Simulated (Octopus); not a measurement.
# SnS (Fm-3m) in Octopus: equation of state

How stiff is SnS in PBE, and what volume does it want? The cell is scaled to several volumes.

Everything below comes from runs of Octopus 16.4. Logs are shortened: lines on timing, memory, paths and dates and some standing lists are left out, and cuts for length are marked.

### Step 1. The crystal as given

The structure is cubic, space group Fm-3m (No. 225). The conventional cell has a = 5.800 Å, b = 5.800 Å, c = 5.800 Å, α = 90.00°, β = 90.00°, γ = 90.00°. Sn (site symmetry m-3m) is surrounded by 6 S at 2.90 Å. Around S (site symmetry m-3m) lie 6 Sn at 2.90 Å.

Measurements of this composition are mostly on another form, of space group No. 62.

### Step 2. Equation of state, PBE, 24.39 Å³/atom

File inp:

```
CalculationMode = gs
UnitsOutput = eV_Angstrom
PeriodicDimensions = 3
ExperimentalFeatures = yes
PseudopotentialSet = pseudodojo_pbe
%LatticeParameters
 1*angstrom | 1*angstrom | 1*angstrom
%
%LatticeVectors
 0 | 2.9 | 2.9
 2.9 | 0 | 2.9
 2.9 | 2.9 | 0
%
%ReducedCoordinates
 "Sn" | 0.5 | 0.5 | 0.5
 "S" | 0 | 0 | 0
%
%Spacing
 0.14142136*angstrom | 0.14142136*angstrom | 0.14142136*angstrom
%
DerivativesOrder = 8
%KPointsGrid
 8 | 8 | 8
%
KPointsUseSymmetries = yes
XCFunctional = gga_x_pbe + gga_c_pbe
SmearingFunction = fermi_dirac
Smearing = 0.05*eV
ExtraStates = 6
Eigensolver = chebyshev_filter
ConvRelDens = 3e-7
MaximumIter = 120
```

Potentials or basis: pseudodojo_pbe (PseudoDojo 0.5, PBE).

Started as:

```
$ OMP_NUM_THREADS=1 octopus > out.log
```

out.log:

```text
Running octopus

Version                : 16.4
Optional libraries     :

************************** Calculation Mode **************************
Input: [CalculationMode = gs]
**********************************************************************

Input: [SpinComponents = unpolarized]

******************************* Space ********************************
Octopus will run in 3 dimension(s).
Octopus will treat the system as periodic in 3 dimension(s).
**********************************************************************

Input: [AllElectronType = no]
Input: [PseudopotentialSet = pseudodojo_pbe]
Reading Coordinates from ReducedCoordinates block

****************************** Species *******************************
  Species 'Sn'
    type             : pseudopotential
    file             : 'Sn.upf'
    file format      : UPF2
    valence charge   : 14.0
    atomic number    :  50
    form on file     : kleinman-bylander
    lmax             : 2
    llocal           : -1
    projectors per l : 2
    total projectors : 6
    application form : kleinman-bylander
    orbitals         :  9
    bound orbitals   :  9

  Species 'S'
    type             : pseudopotential
    file             : 'S.upf'
    file format      : UPF2
    valence charge   : 6.0
    atomic number    :  16
    form on file     : kleinman-bylander
    lmax             : 2
    llocal           : -1
    projectors per l : 2
    total projectors : 6
    application form : kleinman-bylander
    orbitals         :  4
    bound orbitals   :  4

**********************************************************************

***************************** Symmetries *****************************
Space group No.  225
International: Fm-3m
Schoenflies: Oh^5
Info: The system has    48 symmorphic symmetries that can be used.
  Index                Rotation matrix                      Fractional translations
    1 :     1   0   0     0   1   0     0   0   1      0.000000    0.000000    0.000000
    2 :    -1   0   0     0  -1   0     0   0  -1      0.000000    0.000000    0.000000
    3 :     1   0  -1     1   0   0     1  -1   0      0.000000    0.000000    0.000000
    4 :    -1   0   1    -1   0   0    -1   1   0      0.000000    0.000000    0.000000
    5 :     0   1  -1     1   0  -1     0   0  -1      0.000000    0.000000    0.000000
    6 :     0  -1   1    -1   0   1     0   0   1      0.000000    0.000000    0.000000
[... 40 lines left out ...]
   47 :     0   1  -1    -1   1   0     0   1   0      0.000000    0.000000    0.000000
   48 :     0  -1   1     1  -1   0     0  -1   0      0.000000    0.000000    0.000000
Info: The system also has     0 nonsymmorphic symmetries (not used for electrons).
**********************************************************************

Input: [CurvMethod = curv_affine]
Input: [DerivativesStencil = stencil_stargeneral]

****************************** Lattice *******************************
  Lattice Vectors [A]
    0.000000    2.900000    2.900000
    2.900000    0.000000    2.900000
    2.900000    2.900000    0.000000
  Cell volume =            48.7780 [A^3]
  Reciprocal-Lattice Vectors [A^-1]
   -1.083308    1.083308    1.083308
    1.083308   -1.083308    1.083308
    1.083308    1.083308   -1.083308
  Cell angles [degree]
    alpha =   60.000
    beta  =   60.000
    gamma =   60.000
**********************************************************************

Checking if the generated full k-point grid is symmetric

    29 k-points generated from parameters :
 ---------------------------------------------------
    n =    8    8    8

    s1  =  0.00  0.00  0.00

   index |      weight  |             coordinates              |
       1 |     0.001953 |    0.000000    0.000000    0.000000  |
       2 |     0.015625 |    0.125000    0.000000    0.000000  |
       3 |     0.011719 |    0.125000    0.125000    0.000000  |
       4 |     0.023438 |   -0.125000    0.125000    0.000000  |
       5 |     0.046875 |   -0.125000    0.125000    0.125000  |
       6 |     0.015625 |    0.250000    0.000000    0.000000  |
[... 21 lines left out ...]
      28 |     0.023438 |   -0.375000    0.500000    0.125000  |
      29 |     0.005859 |    0.500000    0.500000    0.000000  |

[... 37 lines left out ...]
    [2] J. P. Perdew, K. Burke, and M. Ernzerhof.,  Phys. Rev. Lett. 78, 1396 (1997)

**********************************************************************
[... 5 lines left out ...]
**********************************************************************

Info: FFT grid dimensions       = 29 x 29 x 29
      Total grid size           = 24389 (      0.2 MiB )
      Inefficient FFT grid. A better grid would be: 30 30 30
Input: [FilterPotentials = filter_TS]
Info: Pseudopotential for Sn
  Radii for localized parts:
    local part     =  1.2 A
    non-local part =  1.5 A
    orbitals       =  6.2 A

Info: Pseudopotential for S
  Radii for localized parts:
    local part     =  1.2 A
    non-local part =  1.2 A
    orbitals       =  4.6 A

Input: [RelativisticCorrection = non_relativistic]
Input: [DFTULevel = dft_u_none]
Input: [MagneticConstrain = 0]

[... 7 lines left out ...]
      Block       1 contains       4 states:       1 -       4
      Block       2 contains       4 states:       5 -       8
      Block       3 contains       4 states:       9 -      12
      Block       4 contains       4 states:      13 -      16
Info: Ground-state allocation done.
Info: Could not find 'restart/gs' directory for restart.
[... 5 lines left out ...]

**************************** Eigensolver *****************************
Input: [Eigensolver = chebyshev_filter]
Input: [SubspaceDiagonalization = standard]
**********************************************************************

Input: [MixField = potential] (what to mix during SCF cycles)
Input: [MixingScheme = broyden]
Info: Mixing uses    4 steps and restarts after   20 steps.
Input: [LCAOStart = lcao_states]
Input: [LCAOScaleFactor = 1.000]
Input: [LCAOMaximumOrbitalRadius = 10.58 A]

** Warning:
**   Cannot do LCAO for all states because there are not enough atomic orbitals.
**   Required: 16. Available: 13. 3 orbitals will be randomized.

Info: Unnormalized total charge =     19.993243
Info: Renormalized total charge =     20.000000

** Warning:
**   Symmetrization discrepancy ratio (scalar) =  1.13914E-04

Info: Setting up Hamiltonian.
Info: Performing initial LCAO calculation with     13 orbitals.
Info: Getting Hamiltonian matrix elements.

Eigenvalues [eV]
 #st  Spin   Eigenvalue      Occupation
#k =       1, k = (  0.000000,  0.000000,  0.000000)
   1   --   -16.174895       2.000000
   2   --   -16.174895       2.000000
   3   --   -16.156542       2.000000
   4   --   -16.156542       2.000000
   5   --   -16.156519       2.000000
   6   --    -9.919207       2.000000
   7   --    -0.055916       2.000000
   8   --     1.539173       2.000000
   9   --     1.539173       2.000000
  10   --     1.539509       2.000000
  11   --     9.951003       1.999999
  12   --     9.951003       1.999999
  13   --     9.952065       1.999999
#k =       2, k = (  0.125000,  0.000000,  0.000000)
   1   --   -15.861852       2.000000
   2   --   -15.861383       2.000000
   3   --   -15.490025       2.000000
   4   --   -15.489587       2.000000
   5   --   -15.354133       2.000000
   6   --    -9.784092       2.000000
   7   --    -0.726205       2.000000
   8   --     1.741881       2.000000
   9   --     1.742178       2.000000
  10   --     2.658096       2.000000
  11   --    10.166490       1.999956
  12   --    10.167430       1.999955
  13   --    10.215264       1.999884
[... 27 further k-points ...]
Fermi energy =    10.702988 eV
Generating random wavefunctions for states       14 and above
Orthogonalizing wavefunctions.
Info: Ground-state restart information will be written to 'restart/gs'.
Info: SCF using complex wavefunctions.
Info: Starting SCF iteration.

** Warning:
**   Symmetrization discrepancy ratio (scalar) =  1.05617E-02

*********************** SCF CYCLE ITER #    1 ************************
 etot  = -2.43962041E+03 abs_ev   =  9.73E+01 rel_ev   =  5.52E-01
 ediff =        8.97E+01 abs_dens =  1.27E+00 rel_dens =  6.35E-02
Matrix vector products: 725
Converged eigenvectors: 0

#  State  KPoint  Eigenvalue [eV]  Occupation    Error
      1      29      -16.233729    2.000000   ( 8.2E-04)
      1      26      -16.227179    2.000000   ( 5.4E-04)
      1      28      -16.226569    2.000000   ( 7.4E-04)
      1      24      -16.223435    2.000000   ( 4.1E-04)
      1      25      -16.219835    2.000000   ( 4.8E-04)
      1      27      -16.217791    2.000000   ( 6.2E-04)
      1      21      -16.217341    2.000000   ( 3.6E-04)
      1      23      -16.216621    2.000000   ( 4.8E-04)
[... 23 lines left out ...]
     16       6       17.093457    0.000000   ( 6.6E-02)
     16      27       17.294523    0.000000   ( 1.4E-01)
     16      26       17.553113    0.000000   ( 8.6E-02)
     16      28       17.850772    0.000000   ( 1.4E-01)
     16      17       17.879831    0.000000   ( 1.6E-01)
     16      23       18.197190    0.000000   ( 1.4E-01)
     16      19       18.626662    0.000000   ( 1.6E-01)
     16      29       18.749361    0.000000   ( 5.5E-02)

Density of states:

%---------------------------------------------------------------------
%---------------------------------------------------------------------
%---------------------------------------------------------------------
%---------------------------------------------------------------------
%---------------------------------------------------------------------
%---------------------------------------------------------------------
%---------------------------------------------------------------------
%---------------------------------------------------------------------
%---------------------------------------------------------------------
%-------------%%----------%%---%%%%%--------%%%%-%%---%------%-%%%----
                                          ^

Fermi energy =     4.973702 eV

**********************************************************************

*********************** SCF CYCLE ITER #    2 ************************
 etot  = -2.44343875E+03 abs_ev   =  1.57E+00 rel_ev   =  8.85E-03
 ediff =        1.40E-01 abs_dens =  5.34E-01 rel_dens =  2.67E-02
Matrix vector products: 725
Converged eigenvectors: 0
[... 151 lines left out ...]
*********************** SCF CYCLE ITER #   15 ************************
 etot  = -2.44473399E+03 abs_ev   =  3.43E-05 rel_ev   =  1.92E-07
 ediff =        1.55E-06 abs_dens =  5.28E-07 rel_dens =  2.64E-08
Matrix vector products: 725
Converged eigenvectors: 219

#  State  KPoint  Eigenvalue [eV]  Occupation    Error
      1      29      -16.896680    2.000000   ( 2.6E-08)
      1      26      -16.891804    2.000000   ( 2.1E-08)
      1      28      -16.891091    2.000000   ( 2.1E-08)
      1      24      -16.889157    2.000000   ( 2.0E-08)
      1      25      -16.887036    2.000000   ( 2.2E-08)
      1      21      -16.884535    2.000000   ( 2.1E-08)
      1      27      -16.884096    2.000000   ( 2.1E-08)
      1      23      -16.883976    2.000000   ( 2.1E-08)
[... 23 lines left out ...]
     16      17       15.665453    0.000000   ( 1.9E-02)
     16      28       15.829448    0.000000   ( 2.1E-02)
     16      19       15.873944    0.000000   ( 8.2E-03)
     16      27       16.257171    0.000000   ( 2.6E-02)
     16      26       16.343762    0.000000   ( 7.2E-03)
     16      23       16.418671    0.000000   ( 2.6E-02)
     16      24       16.741531    0.000000   ( 1.7E-03)
     16      29       17.194180    0.000000   ( 7.8E-03)

Density of states:

%---------------------------------------------------------------------
%---------------------------------------------------------------------
%---------------------------------------------------------------------
%---------------------------------------------------------------------
%---------------------------------------------------------------------
%---------------------------------------------------------------------
%---------------------------------------------------------------------
%---------------------------------------------------------------------
%---------------------------------------------------------------------
%-----------------%----------%%----%%%%%--%----%%-%%%%---%-%%-%%%%----
                                            ^

Fermi energy =     5.067355 eV

**********************************************************************

Info: SCF converged in   15 iterations

** Warning:
**   Some of the states are not fully converged!

Info: Number of matrix-vector products:      10875
Info: Finished writing information to 'restart/gs'.

Octopus emitted 19 warnings.
```

It took 3.9 min on 1 thread of Arm Neoverse V2, shared host; peak memory 0.69 GiB.

Results:

| Property | Result |
| --- | --- |
| Free energy | -2444.7341 eV |
| Band gap on the k mesh | 0.62 eV, direct |

Caveat: spin-orbit coupling is left out, which moves the levels of the heavy elements.

### Step 3. Equation of state, PBE, 23.90 Å³/atom (volume scaled by 0.98)

inp: that of step 2 with these lines changed.

```diff
@@ -9,5 +9,5 @@
 %LatticeVectors
- 0 | 2.9 | 2.9
- 2.9 | 0 | 2.9
- 2.9 | 2.9 | 0
+ 0 | 2.8805363263 | 2.8805363263
+ 2.8805363263 | 0 | 2.8805363263
+ 2.8805363263 | 2.8805363263 | 0
 %
@@ -18,3 +18,3 @@
 %Spacing
- 0.14142136*angstrom | 0.14142136*angstrom | 0.14142136*angstrom
+ 0.14047219*angstrom | 0.14047219*angstrom | 0.14047219*angstrom
 %
@@ -32 +32,6 @@
 MaximumIter = 120
+%Output
+ density | cube
+ elf | cube
+ potential | cube
+%
```

Potentials or basis: pseudodojo_pbe (PseudoDojo 0.5, PBE).

Started as:

```
$ OMP_NUM_THREADS=1 octopus > out.log
```

Run time: 4.5 min. Hardware: 1 thread of Arm Neoverse V2, shared host; peak memory 0.69 GiB.

It converged, with:

| Quantity | Value |
| --- | --- |
| Free energy | -2444.7039 eV |
| Band gap on the k mesh | 0.66 eV, indirect (least direct gap 0.73 eV) |

Caveat: spin-orbit coupling is left out, which moves the levels of the heavy elements.

### Step 4. Equation of state, PBE, 24.88 Å³/atom (volume scaled by 1.02)

inp: that of step 3 with these lines changed.

```diff
@@ -9,5 +9,5 @@
 %LatticeVectors
- 0 | 2.8805363263 | 2.8805363263
- 2.8805363263 | 0 | 2.8805363263
- 2.8805363263 | 2.8805363263 | 0
+ 0 | 2.9192058577 | 2.9192058577
+ 2.9192058577 | 0 | 2.9192058577
+ 2.9192058577 | 2.9192058577 | 0
 %
@@ -18,3 +18,3 @@
 %Spacing
- 0.14047219*angstrom | 0.14047219*angstrom | 0.14047219*angstrom
+ 0.14235795*angstrom | 0.14235795*angstrom | 0.14235795*angstrom
 %
@@ -32,6 +32 @@
 MaximumIter = 120
-%Output
- density | cube
- elf | cube
- potential | cube
-%
```

Started as:

```
$ OMP_NUM_THREADS=1 octopus > out.log
```

Run time: 4.3 min. Hardware: 1 thread of Arm Neoverse V2, shared host; peak memory 0.69 GiB.

It converged, with:

```
Free energy            : -2444.7413 eV
Band gap on the k mesh : 0.53 eV, direct
```

Caveat: spin-orbit coupling is left out, which moves the levels of the heavy elements.

### Step 5. Equation of state, PBE, 23.41 Å³/atom (volume scaled by 0.96)

inp: that of step 4 with these lines changed.

```diff
@@ -9,5 +9,5 @@
 %LatticeVectors
- 0 | 2.9192058577 | 2.9192058577
- 2.9192058577 | 0 | 2.9192058577
- 2.9192058577 | 2.9192058577 | 0
+ 0 | 2.8608060062 | 2.8608060062
+ 2.8608060062 | 0 | 2.8608060062
+ 2.8608060062 | 2.8608060062 | 0
 %
@@ -18,3 +18,3 @@
 %Spacing
- 0.14235795*angstrom | 0.14235795*angstrom | 0.14235795*angstrom
+ 0.13951002*angstrom | 0.13951002*angstrom | 0.13951002*angstrom
 %
@@ -32 +32,6 @@
 MaximumIter = 120
+%Output
+ density | cube
+ elf | cube
+ potential | cube
+%
```

Started as:

```
$ OMP_NUM_THREADS=1 octopus > out.log
```

It took 3.7 min on 1 thread of Arm Neoverse V2, shared host; peak memory 0.69 GiB.

Results (log left out):

| Item | Value |
| --- | --- |
| Free energy | -2444.6776 eV |
| Band gap on the k mesh | 0.68 eV, indirect (least direct gap 0.83 eV) |

Caveat: spin-orbit coupling is left out, which moves the levels of the heavy elements.

### Step 6. Equation of state, PBE, 25.36 Å³/atom (volume scaled by 1.04)

inp: that of step 5 with these lines changed.

```diff
@@ -9,5 +9,5 @@
 %LatticeVectors
- 0 | 2.8608060062 | 2.8608060062
- 2.8608060062 | 0 | 2.8608060062
- 2.8608060062 | 2.8608060062 | 0
+ 0 | 2.9381622711 | 2.9381622711
+ 2.9381622711 | 0 | 2.9381622711
+ 2.9381622711 | 2.9381622711 | 0
 %
@@ -18,3 +18,3 @@
 %Spacing
- 0.13951002*angstrom | 0.13951002*angstrom | 0.13951002*angstrom
+ 0.14328238*angstrom | 0.14328238*angstrom | 0.14328238*angstrom
 %
@@ -32,6 +32 @@
 MaximumIter = 120
-%Output
- density | cube
- elf | cube
- potential | cube
-%
```

Potentials or basis: pseudodojo_pbe (PseudoDojo 0.5, PBE).

Started as:

```
$ OMP_NUM_THREADS=1 octopus > out.log
```

Wall time 4.5 min (1 thread of Arm Neoverse V2, shared host); peak memory 0.69 GiB.

The run converged. Its results:

| Quantity | Value |
| --- | --- |
| Free energy | -2444.7447 eV |
| Band gap on the k mesh | 0.44 eV, direct |

Caveat: spin-orbit coupling is left out, which moves the levels of the heavy elements.

### Step 7. Equation of state, PBE, 22.93 Å³/atom (volume scaled by 0.94)

inp: that of step 6 with these lines changed.

```diff
@@ -9,5 +9,5 @@
 %LatticeVectors
- 0 | 2.9381622711 | 2.9381622711
- 2.9381622711 | 0 | 2.9381622711
- 2.9381622711 | 2.9381622711 | 0
+ 0 | 2.8407997153 | 2.8407997153
+ 2.8407997153 | 0 | 2.8407997153
+ 2.8407997153 | 2.8407997153 | 0
 %
@@ -18,3 +18,3 @@
 %Spacing
- 0.14328238*angstrom | 0.14328238*angstrom | 0.14328238*angstrom
+ 0.13853440*angstrom | 0.13853440*angstrom | 0.13853440*angstrom
 %
```

Started as:

```
$ OMP_NUM_THREADS=1 octopus > out.log
```

Run time: 3.9 min. Hardware: 1 thread of Arm Neoverse V2, shared host; peak memory 0.69 GiB.

The run converged. Its results:

| Item | Value |
| --- | --- |
| Free energy | -2444.6439 eV |
| Band gap on the k mesh | 0.70 eV, indirect (least direct gap 0.86 eV) |

Caveat: spin-orbit coupling is left out, which moves the levels of the heavy elements.

### Step 8. Equation of state, PBE, 25.85 Å³/atom (volume scaled by 1.06)

inp: that of step 7 with these lines changed.

```diff
@@ -9,5 +9,5 @@
 %LatticeVectors
- 0 | 2.8407997153 | 2.8407997153
- 2.8407997153 | 0 | 2.8407997153
- 2.8407997153 | 2.8407997153 | 0
+ 0 | 2.956877185 | 2.956877185
+ 2.956877185 | 0 | 2.956877185
+ 2.956877185 | 2.956877185 | 0
 %
@@ -18,3 +18,3 @@
 %Spacing
- 0.13853440*angstrom | 0.13853440*angstrom | 0.13853440*angstrom
+ 0.14419503*angstrom | 0.14419503*angstrom | 0.14419503*angstrom
 %
```

Started as:

```
$ OMP_NUM_THREADS=1 octopus > out.log
```

Wall time 4.2 min (1 thread of Arm Neoverse V2, shared host); peak memory 0.69 GiB.

Results (log left out):

* Free energy: -2444.7397 eV
* Band gap on the k mesh: 0.35 eV, direct

Caveat: spin-orbit coupling is left out, which moves the levels of the heavy elements.

### Step 9. Equation of state, PBE

Potentials or basis: pseudodojo_pbe (PseudoDojo 0.5, PBE).

This step only gathers the single runs of the series.

Results:

```
Equilibrium volume : 25.28 Å³/atom (rough: see the caveat)
Bulk modulus       : 93 GPa (rough)
```

Energy against volume, from the lowest point:
```tsv
volume (Å³/atom)	energy (meV/atom)
22.926	50.41
23.413	33.55
23.901	20.37
24.389	5.31
24.877	1.69
25.365	0.00
25.852	2.48
```

Caveat: the points scatter about the fit; the fit is doubtful: noisy points or a state that changes with volume; the number of grid points is fixed, so the spacing changes with the cell, which shifts volumes and moduli.
